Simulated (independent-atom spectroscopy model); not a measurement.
Ga₂Se₃: microprobe k-ratios

Material: Ga₂Se₃, density 5.09 g/cm³ (from a cell in the Crystallography Open Database). Simulated microprobe data: single-scattering Monte Carlo (8000 tracks, Dirac elastic cross sections, Joy-Luo stopping), k-ratios against notional pure-element standards, absorption on the way out, no fluorescence or Coster-Kronig feeding. H to Be give no line.

Beam 15 keV at normal incidence, take-off angle 52.5°.

| line | mass share (%) | k-ratio | k / mass fraction | escaping fraction | mean depth (nm) |
| --- | --- | --- | --- | --- | --- |
| Ga Lα | 37.1 | 0.355 | 0.96 | 0.70 | 360 |
| Se Lα | 62.9 | 0.435 | 0.69 | 0.55 | 360 |

Run: 0.56 s of CPU time on 1 thread of Intel(R) Xeon(R) Processor @ 2.60GHz (shared host), peak memory 0.87 GiB. The time includes the standards where they had not yet been cached.
